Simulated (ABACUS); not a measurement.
MnSe:

```
Se Mn
1.0
     4.11536    0.00000    0.00000
     2.05768    3.56401    0.00000
     2.05768    1.18800    3.36018
Se Mn
1 1
Direct
  0.75000 0.75000 0.75000
  0.00000 0.00000 0.00000
```

| Quantity | Value |
| --- | --- |
| Program | ABACUS 3.10.1 |
| Task | relaxation of cell and atoms |
| Functional | SCAN |
| Potentials or basis | SG15 ONCV 1.2 PBE |
| Cutoff | 1524 eV |
| Density cutoff | 6095 eV |
| Basis | plane waves |
| k mesh | 5 × 5 × 5 |
| Occupations | fermi-dirac, width 0.05 eV |
| Spin | collinear spin, ferromagnetic start |
| Starting moments | [0.0, 4.0] μB |

At the start: pressure 3.8 GPa; volume 24.64 Å³/atom.

Task: How do energy, volume and symmetry change on relaxing?

Result: Over 4 steps the energy falls by 17.9 meV/atom and the volume is 26.22 Å³/atom (+6.4 %); space group F-43m (No. 216, to 0.05 Å); moment 5.00 μB per cell.

Step by step:
```tsv
step	energy change (eV)	largest force (eV/Å)	pressure (GPa)	volume (Å³)
1	0.0000	0.0000	3.77	49.28
2	-0.0130	0.0000	2.93	49.90
3	-0.0355	0.0000	0.21	52.24
4	-0.0357	0.0000	0.01	52.44
```

Final structure:
```yaml
crystal:
  lattice:
    - [4.20134, 0.00000, 0.00000]
    - [2.10067, 3.63846, 0.00000]
    - [2.10067, 1.21282, 3.43038]
  atoms:
    - { symbol: Se, position: [0.75000, 0.75000, 0.75000] }
    - { symbol: Mn, position: [0.00000, 0.00000, 0.00000] }
```

Caveat: the potentials were made for another functional, which shifts forces and pressure; a cell with one magnetic atom can't hold antiferromagnetic order, which such compounds often take.

Time and hardware: the SCAN cell relaxation behind this (2 atoms in its input) needed 4.2 min of wall time on 4 MPI ranks of Intel Xeon 6975P-C (Granite Rapids). The host was shared, so the time is rough.
